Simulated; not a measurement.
# LDA, PBE, PBEsol and r²SCAN on Ta

```yaml
crystal:
  lattice:
    - [-1.65128, 1.65128, 1.65128]
    - [1.65128, -1.65128, 1.65128]
    - [1.65128, 1.65128, -1.65128]
  atoms:
    - { symbol: Ta, position: [0.00000, 0.00000, 0.00000] }
```

Conventional cell: a = 3.303 Å, b = 3.303 Å, c = 3.303 Å, α = 90.00°, β = 90.00°, γ = 90.00°. Ta (atom 1) has 8 Ta at 2.86 Å as nearest neighbours.

The cell is COD entry 1541266, as deposited and not checked against the literature; nothing was relaxed.

No spin–orbit coupling, which matters for the heavy atoms here.

One fixed cell is solved with several functionals by full-potential LAPW, scalar-relativistically. A positive pressure means that the functional wants a larger cell.

The runs use a Γ-centred 17×17×17 k mesh, Fermi–Dirac smearing of 0.08 eV, basis error target 0.5 meV/atom, no spin polarisation.

(1) Order the settings by the pressure that they give at this fixed cell, lowest first.
A. r²SCAN
B. LDA
C. PBE
D. PBEsol

## Answers

(1) B (-9.00 GPa), D (-3.87 GPa), A (0.39 GPa), C (3.06 GPa).

Run times: 4 timed runs behind this took 24 to 29 s of wall time each, on one thread (processor not recorded). The program was a development build.
